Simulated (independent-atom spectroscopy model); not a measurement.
**GdS: electron backscattering and penetration**

Material: GdS, density 7.195 g/cm³ (from a DFT-relaxed cell). Monte Carlo simulation with 6000 electron tracks, free-atom Dirac elastic cross sections and the Joy-Luo stopping power; no straggling, secondaries or channelling.

Beam tilt 0° from the normal.

| beam (keV) | backscatter coefficient | mean exit energy / beam energy | depth holding 99 % of tracks (nm) | median deposition depth (nm) | radius holding 90 % of exits (nm) |
| --- | --- | --- | --- | --- | --- |
| 7 | 0.39 | 0.73 | 260 | 77 | 130 |
| 15 | 0.42 | 0.74 | 850 | 250 | 440 |
| 25 | 0.41 | 0.75 | 1900 | 560 | 1000 |

Run: 1.1 s of CPU time on 1 thread of Intel(R) Xeon(R) Processor @ 2.60GHz (shared host), peak memory 0.87 GiB.
